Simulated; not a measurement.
# YSb2: the change of energy above lowest point with volume scale

Free energy against uniform scaling of the volume at fixed shape and fractions; periodic cell, basis, potentials, k mesh and filling as listed. The results are calculated, by an electronic-structure code.

The cell before it is scaled or strained (space group C222, No. 21):
```
cell vectors (Å)
   1.8013    -3.1850     0.0000
   1.8013     3.1850     0.0000
   0.0000     0.0000     7.5165
atoms (fractions of the cell vectors)
Y   0.00000  0.00000  0.00000
Sb  0.50000  0.00000  0.67376
Sb  0.00000  0.50000  0.32624
```

Settings of every row: functional PBE; dispersion none; potentials PAW; wave cutoff 510 eV; density cutoff 2040 eV; k mesh 9x9x4; k shift 0x0x0; occupations fermi dirac; smearing width 0.1 eV; spin none; SCF threshold exponent -10.

Limits: coarse k mesh, up to 40 meV an atom off; the cell comes from a prototype or a list of computed structures and needn't be the stable phase.

| row | volume scale | V (Å³/atom) | energy above lowest point (meV/atom) |
| --- | --- | --- | --- |
| 1 | 0.88 | 25.299 | 83 |
| 2 | 0.92 | 26.449 | 33.6 |
| 3 | 0.96 | 27.599 | 7.5 |
| 4 | 1 | 28.749 | 0 |
| 5 | 1.04 | 29.899 | 7.4 |
| 6 | 1.08 | 31.049 | ? |
| 7 | 1.12 | 32.199 | 56.1 |

Question: what energy above lowest point should row 6 give?

Worked fit of energy above lowest point. Take u = (V_r/V)^(2/3) − 1 with V_r = 28.174 Å³ an atom, which is twice the finite (Eulerian) strain; such expansions in the strain, on which the Birch-Murnaghan equation of state is built, carry the rest volume and the bulk modulus. The shown rows have u = 0.07439, 0.04302, 0.01384, -0.01338, -0.03884, -0.08518. Least squares give energy above lowest point = 1.65 + 270.5 × u + 10884 × u² + 2401 × u³ meV/atom; a parabola predicts inner rows, each left out in turn, worse (root mean square 0.39 against 0.05 meV/atom). All shown rows lie on it to the printed digit. Its lowest point lies at u = -0.0125, or V = 28.71 Å³ an atom, and the curvature there gives the bulk modulus at fixed shape and fractions, B = (4/9)(1 + u)² E″(u)/V = 52.2 GPa. Letting shape and atoms relax would as a rule lower it, by much in layered, chain or molecular crystals. The withheld row has u = -0.06272, so the fit gives 1.65 + 270.5 × (-0.06272) + 10884 × (-0.06272)² + 2401 × (-0.06272)³ = 26.9 meV/atom.

The calculation gave 26.9 meV/atom. The fit meets it to the printed digit.

Timing: 7 timed runs behind this (inputs of 3 atoms) took 17 to 23 s of wall time each (median 21 s), on one thread of Arm Neoverse V1. The hosts were shared, so the times are rough. The program was a development build.
